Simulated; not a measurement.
# Ti2S4I: reference runs

Aim: a first look at Ti2S4I with PBE, on the cell as given.

All numbers are computed with an electronic-structure code; they aren't measurements. Logs are shortened: lines on timing, memory, paths and dates and some standing lists are left out, and cuts for length are marked.

## 1. The cell of the first run

The cell holds a slab with vacuum, 14 atoms: a = 6.824 Å, b = 6.824 Å, c = 22.094 Å, α = 90.00°, β = 90.00°, γ = 120.00°.

## 2. Single point, PBE

Input file input.yaml:

```yaml
crystal:
  lattice:
    - [6.8240011452, 0.0, 0.0]
    - [-3.4120005726, 5.9097583472, 0.0]
    - [0.0, 0.0, 22.0936]
  atoms:
    - { symbol: S, position: [0.3333333334, 0.1666666667, 0.3620958106] }
    - { symbol: S, position: [0.3333333334, 0.6666666667, 0.3620958106] }
    - { symbol: S, position: [0.8333333333, 0.1666666667, 0.3620958106] }
    - { symbol: S, position: [0.8333333333, 0.6666666667, 0.3620958106] }
    - { symbol: Ti, position: [0.0, 0.0, 0.4265375493] }
    - { symbol: Ti, position: [0.0, 0.5, 0.4265375493] }
    - { symbol: Ti, position: [0.5, 0.0, 0.4265375493] }
    - { symbol: Ti, position: [0.5, 0.5, 0.4265375493] }
    - { symbol: S, position: [0.1666666666, 0.3333333333, 0.4909792881] }
    - { symbol: S, position: [0.1666666667, 0.8333333333, 0.4909792881] }
    - { symbol: S, position: [0.6666666666, 0.3333333333, 0.4909792881] }
    - { symbol: S, position: [0.6666666666, 0.8333333333, 0.4909792881] }
    - { symbol: I, position: [1.1299194916, 0.5605240444, 0.6469565847] }
    - { symbol: I, position: [0.8333333333, 0.6666666666, 0.590555636] }
hamiltonian:
  xc: pbe
  pseudopotentials: { kind: paw }
kpoints:
  mp_grid: { grid: [5, 5, 1] }
scf:
  occupations: { method: fermi_dirac, width: 0.05 }
output:
  forces: true
  eigenvalues: true
  write_density: true
  write_potential: true
  elf: true
  volumetric_format: npy
efield:
  axis: 3
  dipole_correction: true
  ramp_width: 0.04
```

Potentials or basis: built-in PAW.

The run is started by

```bash
dft run input.yaml --threads 4 --pin off --max-ram 11264MiB --backend cpu --events-out ev --progress --plain --runs-dir out
```

Output:

```text
Warning: RAYON_NUM_THREADS=4 ignored (pool sized by the plan → 4); use --threads N
Engine: dft, x86_64-unknown-linux-gnu
Pseudopotentials: kind: paw
Pseudopotential: S, paw, valence charge 6, recommended cutoff 420 eV (normal), S.paw
Pseudopotential: Ti, paw, valence charge 12, recommended cutoff 420 eV (normal), Ti.paw
Pseudopotential: I, paw, valence charge 17, recommended cutoff 420 eV (normal), I.paw
Functional definition: PBE
  parameter kappa = 0.804
  parameter beta = 0.06672455060314922
  exchange = pbe_x(kappa = kappa, mu = beta*pi^2/3)
  correlation = pbe_c(beta = beta)
Crystal: 14 atoms, lattice volume = 890.995 Å³
Basis set: ecut = 420 eV, 17473 PW (Γ), exchange–correlation on 96×96×300 points (8 copies of the dense FFT grid, shifted against one another)
Bands: 79, of which v1, the nominal top of the filled ones, is band 65 counted from 1 (64 counted from 0)
Symmetry: 1 space group operations
Space group: P1 (ITA 1), of the structure as read, at distance tolerance 9.6e-5 Å
k-points: 13 of 25 (time reversal used)
Non-local potential: S, projectors of the file, l = 0: 2, l = 1: 2, l = 2: 2
[... 35 lines left out ...]
  E_kinetic    = 2318.554239
  E_local      = -74172.531452  (includes V_loc(G=0)·N_el)
  E_nonlocal   = 67.848204
  E_hartree    = 36020.944579
  E_xc         = -1424.942938
  E_vxc        = -1446.806371  (∫ρ·V_xc dr)
  E_paw        = -18617.069867  (= ΣΔE_a)
  E_vpaw       = -1542.433392  (= ΣTr[D̂ρ^β])
  E_aug_tail   = 0.000511  (compensation charges beyond the density's cutoff)
  E_efield     = 0.000159  (sawtooth field / dipole correction)
  E_vefield    = 0.640843  (∫n·V_field dr)
  E_ewald      = 23551.617988
  E_smearing   = -0.013534  (= −TS)
  E_closure    = 0.000000  (closes the sum)
  Σ components = -32255.592110   (vs F -32255.592110, Δ=0.00e0)
--- Forces (eV/Å), atoms counted from 1 ---
  atom   1  S      0.04922228    -0.01656738     0.10645137
  atom   2  S      0.08714925     0.02383203     0.07895775
  atom   3  S      0.00485918    -0.10625901     0.07431952
  atom   4  S     -0.01598639     0.00936546     0.06595095
  atom   5  Ti     0.29945793     0.16372055    -0.31861773
  atom   6  Ti     0.03773693    -0.03899022    -0.20979092
  atom   7  Ti    -0.28457241     0.17885240    -0.21381557
  atom   8  Ti    -0.01783868    -0.37731311    -0.36034029
  atom   9  S      0.03564107    -0.02481534    -0.05349302
  atom  10  S      0.17609120     0.11378304    -0.70883725
  atom  11  S      0.03914749    -0.24039302    -0.74789995
  atom  12  S      0.16953022    -0.10545084     0.31559656
  atom  13  I     -0.27242084     0.03219949    -0.02412939
  atom  14  I     -0.30799022     0.38802611     1.99572846
  max |Σ_I F_I| component: 8.05e-5 eV/Å
--- Band table (eV; the first three rows and the last of 13) ---
  k-point 0: bands = ["-58.8342", "-58.8109", "-58.7982", "-58.7606", "-46.5955", "-46.5034", "-46.4551", "-46.1471", "-46.1453", "-46.0386", "-45.9335", "-45.9217", "-45.6017", "-45.6016", "-35.1494", "-35.1297", "-35.1056", "-35.0608", "-35.0463", "-35.0432", "-35.0276", "-35.0231", "-35.0143", "-35.0040", "-34.9656", "-34.9602", "-15.0763", "-14.3862", "-13.5871", "-13.4483", "-13.3927", "-13.2990", "-13.0946", "-13.0833", "-13.0761", "-12.4252", "-6.7313", "-6.4414", "-6.4253", "-6.0131", "-5.7487", "-5.5094", "-5.3999", "-4.9658", "-4.5755", "-4.1535", "-4.0535", "-3.9852", "-3.9658", "-3.9252", "-3.9183", "-3.9133", "-3.6280", "-3.4637", "-3.2501", "-3.1614", "-2.8005", "-2.6683", "-2.6437", "-2.6335", "-2.3189", "-1.8503", "-1.6175", "-1.2697", "-1.2403", "-1.1619", "-1.1162", "-0.9617", "-0.7076", "-0.7055", "-0.1494", "0.1041", "0.3217", "0.3344", "0.3513", "0.7073", "0.7196", "0.7418", "2.3313"]
  k-point 1: bands = ["-58.8340", "-58.8110", "-58.7982", "-58.7607", "-46.5955", "-46.5034", "-46.4551", "-46.1471", "-46.1453", "-46.0386", "-45.9335", "-45.9217", "-45.6017", "-45.6016", "-35.1400", "-35.1231", "-35.0993", "-35.0599", "-35.0503", "-35.0465", "-35.0308", "-35.0226", "-35.0140", "-35.0078", "-34.9737", "-34.9624", "-15.0040", "-14.3518", "-13.6062", "-13.4987", "-13.4141", "-13.3198", "-13.1594", "-13.0963", "-13.0874", "-12.4166", "-6.5566", "-6.2353", "-6.1440", "-5.8893", "-5.6985", "-5.5095", "-5.3438", "-5.0127", "-4.6229", "-4.3852", "-4.1169", "-4.0813", "-3.9875", "-3.9663", "-3.9333", "-3.8777", "-3.6031", "-3.3899", "-3.2423", "-3.1124", "-3.1034", "-3.0607", "-2.7386", "-2.6525", "-2.2529", "-2.1321", "-1.8310", "-1.7108", "-1.5716", "-1.0595", "-0.8085", "-0.6507", "-0.5559", "-0.2685", "-0.0694", "0.2321", "0.3375", "0.3609", "0.3874", "0.6657", "0.6722", "0.7365", "2.0047"]
  k-point 2: bands = ["-58.8336", "-58.8112", "-58.7982", "-58.7609", "-46.5955", "-46.5034", "-46.4551", "-46.1471", "-46.1453", "-46.0386", "-45.9335", "-45.9217", "-45.6017", "-45.6016", "-35.1185", "-35.1088", "-35.0919", "-35.0679", "-35.0531", "-35.0499", "-35.0345", "-35.0226", "-35.0192", "-35.0082", "-34.9917", "-34.9649", "-14.8704", "-14.2189", "-13.8757", "-13.5088", "-13.3968", "-13.3399", "-13.2626", "-13.1083", "-13.1003", "-12.4044", "-6.2585", "-5.7653", "-5.7139", "-5.5592", "-5.4974", "-5.3628", "-5.1807", "-5.1288", "-4.9107", "-4.6241", "-4.2956", "-4.2349", "-4.0862", "-4.0062", "-3.8833", "-3.8493", "-3.8330", "-3.8053", "-3.5674", "-3.4772", "-3.1561", "-3.0298", "-2.9721", "-2.5752", "-2.5091", "-2.2558", "-2.1748", "-1.7858", "-1.5862", "-0.9041", "-0.6903", "-0.3744", "-0.2157", "-0.0269", "0.1909", "0.3216", "0.3771", "0.3935", "0.5006", "0.5490", "0.5584", "0.6859", "1.6484"]
  k-point 12: bands = ["-58.8338", "-58.8105", "-58.7989", "-58.7608", "-46.5955", "-46.5034", "-46.4551", "-46.1471", "-46.1453", "-46.0386", "-45.9335", "-45.9217", "-45.6017", "-45.6016", "-35.1305", "-35.1064", "-35.0842", "-35.0619", "-35.0548", "-35.0465", "-35.0373", "-35.0305", "-35.0234", "-35.0158", "-34.9757", "-34.9642", "-14.8866", "-14.2732", "-13.7181", "-13.6064", "-13.4485", "-13.2778", "-13.2259", "-13.1740", "-13.0308", "-12.4373", "-6.3230", "-5.9105", "-5.7214", "-5.6568", "-5.5063", "-5.4073", "-5.2601", "-4.9410", "-4.7773", "-4.7136", "-4.3664", "-4.3212", "-4.0816", "-3.9748", "-3.9272", "-3.9007", "-3.7962", "-3.4624", "-3.2819", "-3.1332", "-3.1035", "-3.0138", "-2.9412", "-2.7751", "-2.7096", "-2.3645", "-2.1400", "-1.7789", "-1.5788", "-0.7119", "-0.6026", "-0.4459", "-0.3700", "-0.1474", "-0.0524", "0.2984", "0.3328", "0.4324", "0.4726", "0.5589", "0.6720", "0.7099", "1.8017"]
```

It took 25 s on 4 threads of AMD EPYC 7B13 (Zen 3), shared host; peak memory 2.2 GiB.

What came out:

```yaml
Free_energy: -32255.5921 eV
Largest_force: 2.056 eV/Å
Band_gap_on_the_k_mesh: 0.08 eV, direct
Work_function_of_the_upper_face: 5.67 eV
Work_function_of_the_lower_face: 5.85 eV
Dipole_across_the_slab: 0.040 e·Å
```

Forces on the atoms (eV/Å):
```
S    0.049 -0.017  0.106
S    0.087  0.024  0.079
S    0.005 -0.106  0.074
S   -0.016  0.009  0.066
Ti   0.299  0.164 -0.319
Ti   0.038 -0.039 -0.210
Ti  -0.285  0.179 -0.214
Ti  -0.018 -0.377 -0.360
S    0.036 -0.025 -0.053
S    0.176  0.114 -0.709
S    0.039 -0.240 -0.748
S    0.170 -0.105  0.316
I   -0.272  0.032 -0.024
I   -0.308  0.388  1.996
```

Caveat: odd divisions of the mesh miss points on the zone boundary, where band edges often lie, so the gap on the mesh can be too wide; spin-orbit coupling is left out, which moves the levels of the heavy elements.
